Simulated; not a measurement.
**Al2Au: the effect of functional**

Crystal: Al2Au.

```
CELL_PARAMETERS angstrom
0.00000 3.00000 3.00000
3.00000 0.00000 3.00000
3.00000 3.00000 0.00000
ATOMIC_POSITIONS crystal
Au 0.00000 0.00000 0.00000
Al 0.75000 0.75000 0.75000
Al 0.25000 0.25000 0.25000
```

Alike in all runs:

- Program: an electronic-structure code
- Task: band structure
- Potentials or basis: all-electron LAPW, scalar-relativistic
- Cutoff: 228 eV (chosen from the basis error)
- Basis error allowed: 0.002 eV/atom
- k mesh: 8 × 8 × 8
- Occupations: fermi-dirac, width 0.05 eV
- Spin: no spin polarisation

| functional | pressure (GPa) |
| --- | --- |
| PBEsol | ? |
| LDA | -2.6 |
| r2SCAN | 0.6 |

What does the run with functional PBEsol give?

Pressure 0.0 GPa.

Runs at the PBE level aren't shown here.

Time and hardware: 3 timed runs behind this (inputs of 3 atoms) took 8.9 to 10 s of wall time each, on 2 threads of Arm Neoverse V2. The hosts were shared, so the times are rough. The program was a development build.
